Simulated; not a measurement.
A plane-wave DFT run (scalar-relativistic PAW potentials unless the input names others): input and command.

```yaml
crystal:
  lattice:
    - [10.6580010668, 0.0, 0.0]
    - [-5.3290005334, 9.2300996774, 0.0]
    - [0.0, 0.0, 4.2884785527]
  atoms:
    - { symbol: Sr, position: [0.0, 0.0, 0.0] }
basis:
  ecutwfc: 420
kpoints:
  mp_grid: { grid: [6, 6, 8] }
hamiltonian:
  xc: pbe
  dispersion: d3bj
scf:
  occupations: { method: gaussian, width: 0.03 }
  max_iter: 80
output:
  forces: true
  eigenvalues: true
  stress: true
magnetization:
  spin_polarized: true
  initial_magnetization: 15
```

```bash
dft run input.yaml --threads 1 --pin off --max-ram 1228MiB --backend cpu --events-out ev --progress --plain --runs-dir out
```

Abridged log:
```
Pseudopotentials: kind: paw
Pseudopotential: Sr, paw, valence charge 10, recommended cutoff 420 eV (normal)
Functional definition: PBE
Crystal: 1 atom, lattice volume = 421.877 Å³
Basis set: ecut = 420 eV, 8253 PW (Γ), exchange–correlation on 144×144×60 points (8 copies of the dense FFT grid, shifted against one another)
Bands: 17, of which v1, the nominal top of the filled ones, is band 5 counted from 1 (4 counted from 0)
Symmetry: 24 space group operations
Space group: P6/mmm (ITA 191), of the structure as read, at distance tolerance 7.5e-5 Å
Magnetic group: BNS 191.233 (UNI 1463), of the structure as read, at distance tolerance 7.5e-5 Å
k-points: 35 of 288
Initial density: superposition of atomic densities (neutral atoms: chi_scale 0, normalization atom)
Starting moments: Σ|m| = 15 μB on 1 of 1 site
Initial wavefunctions: pseudopotential atomic-orbital guess
Functional: x = pbe(κ = 0.804, μ = 0.21951497), c = pbe(β = 0.06672455)
SCF iter   1: F=—  HF=-3527.905007 eV  |F-HF|=—  |Δ(HF+E_count)|=         —  Δρ=7.76e-2 (↑7.33e-2 ↓7.76e-2) dr2=6.63e-1  dr2_m=2.20e1  M=1.985 μB ∫|m|=1.985 μB  β_m=0.30  ethr=3.10e-3  ⟨swp⟩=9.7  Hψ=9784  notcnv=0
spin=Collinear: LDOS preconditioning applied to the charge; magnetization (m = ρ↑ − ρ↓) channel mixes plain (no charge-response kernel on spin).
SCF iter   2: F=—  HF=-3535.069197 eV  |F-HF|=—  |Δ(HF+E_count)|=    7.16e0  Δρ=5.47e-2 (↑5.41e-2 ↓5.47e-2) dr2=2.42e-1  dr2_m=1.14e1  M=1.142 μB ∫|m|=1.142 μB  β_m=0.30  ethr=3.10e-3  ⟨swp⟩=3.3  Hψ=2906  notcnv=0  defer=365
SCF iter   3: F=—  HF=-3538.947452 eV  |F-HF|=—  |Δ(HF+E_count)|=    3.88e0  Δρ=3.92e-2 (↑3.90e-2 ↓3.92e-2) dr2=8.84e-2  dr2_m=5.91e0  M=0.750 μB ∫|m|=0.751 μB  β_m=0.30  ethr=2.42e-3  ⟨swp⟩=3.0  Hψ=1719  notcnv=0  defer=365
SCF iter   4: F=—  HF=-3540.852105 eV  |F-HF|=—  |Δ(HF+E_count)|=    1.90e0  Δρ=2.79e-2 (↑2.74e-2 ↓2.79e-2) dr2=2.07e-2  dr2_m=2.96e0  M=0.748 μB ∫|m|=0.749 μB  β_m=0.30  ethr=8.84e-4  ⟨swp⟩=3.4  Hψ=1854  notcnv=0  defer=365
SCF iter   5: F=—  HF=-3541.813142 eV  |F-HF|=—  |Δ(HF+E_count)|=   9.61e-1  Δρ=2.05e-2 (↑2.05e-2 ↓2.03e-2) dr2=2.02e-2  dr2_m=1.60e0  M=0.250 μB ∫|m|=0.257 μB  β_m=0.30  ethr=2.07e-4  ⟨swp⟩=3.5  Hψ=2139  notcnv=0  defer=365
SCF iter   6: F=—  HF=-3542.354104 eV  |F-HF|=—  |Δ(HF+E_count)|=   5.41e-1  Δρ=1.48e-2 (↑1.48e-2 ↓1.41e-2) dr2=1.26e-2  dr2_m=8.06e-1  M=0.250 μB ∫|m|=0.252 μB  β_m=0.30  ethr=2.02e-4  ⟨swp⟩=4.4  Hψ=2257  notcnv=0  defer=371
SCF iter   7: F=—  HF=-3542.616779 eV  |F-HF|=—  |Δ(HF+E_count)|=   2.63e-1  Δρ=1.05e-2 (↑1.05e-2 ↓9.96e-3) dr2=1.25e-2  dr2_m=4.05e-1  M=0.250 μB ∫|m|=0.250 μB  β_m=0.30  ethr=1.26e-4  ⟨swp⟩=3.5  Hψ=1754  notcnv=0  defer=385
SCF iter   8: F=—  HF=-3542.746042 eV  |F-HF|=—  |Δ(HF+E_count)|=   1.29e-1  Δρ=7.42e-3 (↑7.42e-3 ↓7.09e-3) dr2=6.46e-3  dr2_m=2.03e-1  M=0.250 μB ∫|m|=0.250 μB  β_m=0.30  ethr=1.25e-4  ⟨swp⟩=3.3  Hψ=1669  notcnv=0  defer=388
Mixer restart at iter 8: flushing history
spin-set hold released at iteration 8 (site moments contracting): the magnetisation degrees of freedom join the quasi-Newton model from the next iteration; the mixer history was flushed
   ...
SCF iter  12: F=—  HF=-3542.893299 eV  |F-HF|=—  |Δ(HF+E_count)|=   3.62e-3  Δρ=4.86e-4 (↑4.86e-4 ↓4.61e-4) dr2=5.04e-3  dr2_m=5.24e-4  M=0.000 μB ∫|m|=0.008 μB  β_m=0.96  ethr=3.86e-5  ⟨swp⟩=2.0  Hψ=1194  notcnv=0  defer=391
SCF iter  13: F=—  HF=-3542.897041 eV  |F-HF|=—  |Δ(HF+E_count)|=   3.74e-3  Δρ=1.05e-4 (↑8.20e-5 ↓1.05e-4) dr2=2.45e-4  dr2_m=1.63e-5  M=0.000 μB ∫|m|=0.006 μB  β_m=0.98  ethr=3.86e-5  ⟨swp⟩=2.6  Hψ=1451  notcnv=0  defer=391
SCF iter  14: F=—  HF=-3542.897233 eV  |F-HF|=—  |Δ(HF+E_count)|=   1.92e-4  Δρ=4.53e-5 (↑2.82e-5 ↓4.53e-5) dr2=4.59e-5  dr2_m=2.63e-6  M=0.000 μB ∫|m|=0.003 μB  β_m=0.99  ethr=2.45e-6  ⟨swp⟩=2.6  Hψ=1187  notcnv=0  defer=392
SCF iter  15: F=—  HF=-3542.897118 eV  |F-HF|=—  |Δ(HF+E_count)|=   1.15e-4  Δρ=9.45e-6 (↑9.45e-6 ↓5.44e-6) dr2=1.35e-6  dr2_m=4.67e-8  M= 0.000 μB ∫|m|=0.000 μB  β_m=0.99  ethr=4.59e-7  ⟨swp⟩=2.6  Hψ=1365  notcnv=0  defer=390
SCF iter  16: F=—  HF=-3542.897119 eV  |F-HF|=—  |Δ(HF+E_count)|=   5.58e-7  Δρ=1.84e-6 (↑1.84e-6 ↓1.78e-6) dr2=4.72e-8  dr2_m=1.75e-9  M= 0.000 μB ∫|m|=0.000 μB  β_m=0.99  ethr=1.00e-9  ⟨swp⟩=13.9  Hψ=9997  notcnv=0
SCF iter  17: F=—  HF=-3542.897119 eV  |F-HF|=—  |Δ(HF+E_count)|=   8.63e-8  Δρ=3.55e-7 (↑3.55e-7 ↓3.07e-7) dr2=2.21e-9  dr2_m=1.79e-10  M= 0.000 μB ∫|m|=0.000 μB  β_m=1.00  ethr=4.72e-10  ⟨swp⟩=5.0  Hψ=4619  notcnv=0
SCF iter  18: F=—  HF=-3542.897119 eV  |F-HF|=—  |Δ(HF+E_count)|=   5.41e-9  Δρ=1.10e-7 (↑1.10e-7 ↓6.54e-8) dr2=1.18e-10  dr2_m=1.96e-11  M=0.000 μB ∫|m|=0.000 μB  β_m=1.00  ethr=2.21e-11  ⟨swp⟩=4.0  Hψ=3310  notcnv=0
SCF iter  19: F=-3542.897119 eV  HF=-3542.897119 eV  |F-HF|=2.55e-11  |Δ(HF+E_count)|=  4.36e-10  Δρ=3.00e-8 (↑3.00e-8 ↓2.85e-8) dr2=2.04e-12  dr2_m=2.97e-12  M=0.000 μB ∫|m|=0.000 μB  ethr=1.18e-12  ⟨swp⟩=2.9  Hψ=1875  notcnv=0
SCF 1 converged in 19 iterations: F = -3542.897119 eV  dr2 = 2.04e-12
WARN: the starting moments were not kept: the SCF closed with an absolute magnetisation of 1.1e-5 μB, where they sum to 15 μB in size (1 site). That is at most 0.1 of that sum. Measured as dr2_m measures the in/out step, that magnetisation stands 6.1e-12 eV from none, at or under the dr2_threshold of 1.0e-7 eV: it is no larger than a step whose dr2_m would equal this threshold. The system may hold no moment; this SCF shows only that its start led to no more than that. To try another start: raise the starting moments (crystal.atoms[].spin, magnetization.per_species, magnetization.initial_magnet ...
SCF converged after 19 iterations
Magnetization: 0.0000 μB (5.0000 up, 5.0000 down)
Absolute magnetization: 0.0000 μB (∫|ρ↑−ρ↓|, with the PAW one-centre terms)
Spin contamination: 0.0000 ħ² per cell (⟨S²⟩ above its minimum at these occupations)
Per-site moments (μB) at R_I (Å): [(6.15179311e-7, 1.76899740)]
Free energy (F): -3542.897119 eV
Harris-Foulkes:  -3542.897119 eV  (|F-HF|=2.55e-11)
Internal energy: -3542.897119 eV  (E = F + TS)
E sigma→0 (E₀):  -3542.897119 eV
Fermi energy:    -0.890116 eV
  E_disp       = -0.075051  (pairwise vdW)
--- Forces (eV/Å), atoms counted from 1 ---
  atom   1  Sr     0.00000000     0.00000000     0.00000000
--- Stress (GPa, compression-positive) ---
       -0.010742       0.000000       0.000000
        0.000000      -0.010742       0.000000
        0.000000       0.000000       0.662848
  P = ⅓ Tr σ = 0.2138 GPa (2.138 kbar)
```

Apart from outputs and empty bands, the input differs from a reference run on usual settings in magnetization: not typed → {"spin_polarized": true, "initial_magnetization": 15}; scf.max_iter: not typed → 80. The reference, at the same geometry (not necessarily relaxed), gave pressure 0.21 GPa, largest force 0.000 eV/Å, gap on the mesh 0.25 eV. This run converged in 19 SCF iterations (reference: 7) with an energy at zero smearing within 0.01 meV/atom of the reference's, pressure 0.21 GPa, largest force 0.000 eV/Å, gap on the mesh 0.25 eV.

Run times: 3 timed runs behind this took 3.5 to 17 s of wall time each, on one thread (processor not recorded). The program was a development build.
